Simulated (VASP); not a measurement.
The system is TiPbO3.

```xyz
5
Lattice="3.9690 0.0000 0.0000 0.0000 3.9690 0.0000 0.0000 0.0000 3.9690" Properties=species:S:1:pos:R:3 pbc="T T T"
Pb    0.0000    0.0000    0.0000
Ti    1.9845    1.9845    1.9845
O     0.0000    1.9845    1.9845
O     1.9845    1.9845    0.0000
O     1.9845    0.0000    1.9845
```

Measurements of this composition are mostly on another form, of space group No. 99.

Base run:

| Property | Result |
| --- | --- |
| Program | VASP 6.6.1 |
| Functional | PBE |
| Potentials or basis | VASP PAW PBE potentials, release 64 (Pb_d, Ti_sv, O) |
| Cutoff | 520 eV |
| k mesh | 5 × 5 × 5 |
| Occupations | fermi-dirac, width 0.05 eV |
| Spin | spin-orbit coupling, no magnetisation |

Its results: pressure -0.1 GPa.

Task: The run is repeated on the same cell with these changes: functional from PBE to LDA; potentials or basis from VASP PAW PBE potentials, release 64 (Pb_d, Ti_sv, O) to VASP PAW LDA potentials, release 64 (Pb_d, Ti_sv, O). What comes out?

Result: Pressure -11.0 GPa.

Time and hardware: of two timed runs behind this (inputs of 5 atoms), the shorter took 8.9 min of wall time and the longer 12 min, on one MPI rank of Intel Xeon Platinum 8488C (Sapphire Rapids). The hosts were shared, so the times are rough.
